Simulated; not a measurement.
Theory: DFT PBE, scalar-relativistic, plane waves, PAW. All cells share a 420 eV cutoff and Γ-centred k meshes spaced at most 0.3 Å⁻¹ (0.19 for metals, 2π included).

Temperature and zero-point effects are left out. Larger cells and other orderings weren't all tried, so the list isn't exhaustive. For metals, differences of a few meV/atom aren't resolved. Spin–orbit coupling is left out. No run is spin-polarised.

Order these relaxed structures of SbTePd by energy, lowest first, with the energy over the lowest of them.
A.

Space group P4/nmm:1 (No. 129). a = 4.557 Å, b = 4.557 Å, c = 7.236 Å, α = 90.00°, β = 90.00°, γ = 90.00°
| atom | site | symmetry | x | y | z |
| --- | --- | --- | --- | --- | --- |
| Sb | 2c | 4mm | 0.5000 | 0.0000 | 0.2458 |
| Te | 2c | 4mm | 0.5000 | 0.0000 | 0.7207 |
| Pd | 2a | -4m2 | 0.0000 | 0.0000 | 0.0000 |

B.

Space group P2_13 (No. 198). a = 6.641 Å, b = 6.641 Å, c = 6.641 Å, α = 90.00°, β = 90.00°, γ = 90.00°
```tsv
atom	site	symmetry	x	y	z
Sb	4a	.3.	0.6270	0.6270	0.6270
Te	4a	.3.	0.3739	0.3739	0.3739
Pd	4a	.3.	0.0038	0.0038	0.0038
```

B (0 meV/atom), A (250 meV/atom).

Cost: 5 of the runs behind this (PBE cell relaxation) took 4.3 s to 8.5 min of wall time each (median 3.5 min), on 1 to 2 threads of various Arm Neoverse and Intel Xeon processors. The hosts were shared with other jobs. The program was a development build.
